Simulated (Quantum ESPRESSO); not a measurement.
## CsCaF3 under changes of volume

One of the cells (18.476 Å³/atom); the others are scaled copies at fixed shape and fractional positions:

```
Cs Ca F
1.0
     4.52053    0.00000    0.00000
     0.00000    4.52053    0.00000
     0.00000    0.00000    4.52053
Cs Ca F
1 1 3
Direct
  0.00000 0.00000 0.00000
  0.50000 0.50000 0.50000
  0.50000 0.50000 0.00000
  0.50000 0.00000 0.50000
  0.00000 0.50000 0.50000
```

The cell comes from a database or a generator and needn't be the stable form of this composition.

- Program: Quantum ESPRESSO 7.5
- Functional: PBEsol
- Potentials or basis: GBRV 1.5 PBEsol
- Cutoff: 612 eV
- Density cutoff: 4898 eV
- k mesh: 6 × 6 × 6
- Occupations: fermi-dirac, width 0.05 eV
- Spin: no spin polarisation

| volume (Å³/atom) | energy over the lowest point (meV/atom) | pressure (GPa) | gap on the mesh (eV) |
| --- | --- | --- | --- |
| 17.367 | 5.60 | 2.5 | 7.36 |
| 17.737 | 1.39 | 1.2 | 7.24 |
| 18.106 | 0.00 | 0.0 | 7.10 |
| 18.476 | ? | ? | ? |
| 18.845 | 4.51 | -1.9 | 6.85 |
| 19.215 | 9.86 | -2.7 | 6.73 |
| 19.584 | 16.98 | -3.5 | 6.62 |

Question: What does the run at 18.476 Å³/atom give?

Answer: Energy over the lowest point 1.13 meV/atom; pressure -1.0 GPa; gap on the mesh 6.97 eV.

Worked out: A Birch-Murnaghan fit of order 3 (a polynomial in V^(-2/3)) to the other rows has its minimum at 18.12 Å³/atom with B0 = V·E''(V) = 53 GPa and B' = 4.8. It gives 1.14 meV/atom at 18.476 Å³/atom, against the run's 1.13, and -dE/dV = -1.0 GPa, against -1.0. A straight line through the other rows of the gap, of slope -6.23 eV per unit of ln V, gives 6.98 eV, against the run's 6.97.

Energies are extrapolated to zero smearing.

Caveats: spin-orbit coupling is left out, which moves the levels of the heavy elements.

A mesh can miss the band edges.

Cost: 7 timed runs behind this (PBEsol single point; inputs of 5 atoms) took 16 to 23 s of wall time each (median 18 s), on 2 MPI ranks of Intel Xeon 6975P-C (Granite Rapids). Launch command: `OMP_NUM_THREADS=1 mpirun -n 2 pw.x -nk 2 -in pw.in > pw.out`. The hosts were shared with other jobs, which can slow a run.
